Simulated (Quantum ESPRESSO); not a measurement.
**AlAs in Quantum ESPRESSO: the effect of target pressure**

AlAs:

```
As Al
1.0
     0.00000    2.83040    2.83040
     2.83040    0.00000    2.83040
     2.83040    2.83040    0.00000
As Al
1 1
Direct
  0.75000 0.75000 0.75000
  0.00000 0.00000 0.00000
```

Alike in all runs:

```yaml
Program: Quantum ESPRESSO 7.5
Task: relaxation of cell and atoms
Functional: PBE
Potentials_or_basis: SSSP 1.3 efficiency PBE
Cutoff: 857 eV
Density_cutoff: 6884 eV
k_mesh: 8 × 8 × 8
Occupations: fermi-dirac, width 0.05 eV
Spin: no spin polarisation
```

Each run relaxes the cell or the atoms first.

```csv
target pressure,relaxed volume (Å³/atom),gap on the mesh (eV)
0 GPa,23.54,1.49
2 GPa,22.89,1.44
5 GPa,22.07,1.38
10 GPa,?,?
20 GPa,19.36,1.10
30 GPa,18.19,0.94
```

Task: What does the run with target pressure 10 GPa give?

Result: Relaxed volume 20.97 Å³/atom; gap on the mesh 1.28 eV.

Worked out: In Murnaghan's law V^(-B') rises as a straight line in P. The other rows fit best with B' = 3.7, V0 = 23.53 Å³/atom and B0 = 70 GPa, which gives 20.97 Å³/atom at 10 GPa, against the run's 20.97. A parabola through the other rows of the gap on the mesh, of slope -0.0194 eV per GPa there, gives 1.28 eV, against the run's 1.28.

Caveats: the volume moved by over 15 % at a fixed basis, so the end points are rough (some runs).

A k mesh can miss the band edges.

Run times: 6 timed runs behind this (PBE cell relaxation; inputs of 2 atoms) took 62 to 77 s of wall time each (median 74 s), on one thread of Arm Neoverse V2. Launch command: `OMP_NUM_THREADS=1 pw.x -in pw.in > pw.out`. The hosts were shared with other jobs, which can slow a run.
